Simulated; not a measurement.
# What DFT gives for K2ZrB2O6

```yaml
crystal:
  lattice:
    - [2.62091, 4.53955, 0.00000]
    - [-2.62091, 4.53955, 0.00000]
    - [0.00000, -3.02637, 5.79381]
  atoms:
    - { symbol: Zr, position: [0.00000, 0.00000, 0.00000] }
    - { symbol: K, position: [0.20963, 0.20963, 0.62889] }
    - { symbol: K, position: [0.79037, 0.79037, 0.37111] }
    - { symbol: B, position: [0.40330, 0.40340, 0.21000] }
    - { symbol: B, position: [0.59670, 0.59660, 0.79000] }
    - { symbol: O, position: [0.25359, 0.25359, 0.21267] }
    - { symbol: O, position: [0.70549, 0.25359, 0.21267] }
    - { symbol: O, position: [0.25359, 0.70549, 0.21267] }
    - { symbol: O, position: [0.29451, 0.74641, 0.78733] }
    - { symbol: O, position: [0.74641, 0.74641, 0.78733] }
    - { symbol: O, position: [0.74641, 0.29451, 0.78733] }
```

The numbers come from plane-wave PAW DFT: r2SCAN, no spin polarisation, 500 eV, 6×6×6 Γ-centred k points, gaussian occupations (width 0.0256 eV). Nothing was relaxed.

Band edges: Within 0.7 eV of the edges, the states project mainly on O p (98 %) below the gap and on Zr d (78 %) above it.
Electronic structure: The gap is 4.30 eV, direct at the points sampled.
Charges: Bader charges in e: K +0.86, Zr +2.75, B +2.42, O -1.55. In the mean Zr gives up most and O takes most.
Stress: The pressure is 4.3 GPa (compression positive), so with the atoms held at these fractions the cell would first expand. The principal stresses 2.7, 5.1, 5.1 GPa differ, so its shape would change too.

Origin: a database entry at a rescaled volume.

The run behind this (11 atoms in its input) took 1.9 min of wall time on one thread (processor not recorded). Command: `dft run input.yaml --threads 1 --pin off --max-ram 2560MiB --backend cpu --events-out ev --progress --plain --runs-dir out`. The program was a development build.
